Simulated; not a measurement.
# NiPt: equation of state with LDA

The system is NiPt.

```xyz
2
Lattice="2.7099 0.0000 0.0000 0.0000 2.7099 0.0000 0.0000 0.0000 3.5783" Properties=species:S:1:pos:R:3 pbc="T T T"
Pt    0.0000    0.0000    0.0000
Ni    1.3550    1.3550    1.7892
```

The cell comes from a database or a generator and needn't be the stable form of this composition.

```json
{
 "Program": "unnamed code",
 "Task": "equation of state",
 "Functional": "LDA",
 "Potentials or basis": "all-electron LAPW, scalar-relativistic",
 "Basis error allowed": "0.001 eV/atom",
 "k mesh": "10 × 10 × 8",
 "Occupations": "fermi-dirac, width 0.05 eV",
 "Spin": "collinear spin, ferromagnetic start",
 "Starting moments": "[0.0, 1.0] μB"
}
```

* Equilibrium volume: 12.49 Å³/atom
* Bulk modulus at fixed shape and positions: 260 GPa
* Pressure derivative of the bulk modulus: 4.3 (rough: it moves with the points fitted)

Energy against volume, from the lowest point:
```csv
volume (Å³/atom),energy (meV/atom)
12.351,0.09
12.614,0.00
12.876,8.30
13.139,24.24
13.402,47.04
13.665,75.92
13.928,110.16
```

All runs of the series together: 7.7 min on 2 threads of Arm Neoverse V1, with other jobs on the host.

Caveat: the cell was scaled at fixed shape and fractional positions, which overstates the stiffness of a crystal with free parameters, most of all of layers and chains. Spin-orbit coupling is left out, which matters for the levels of Pt.
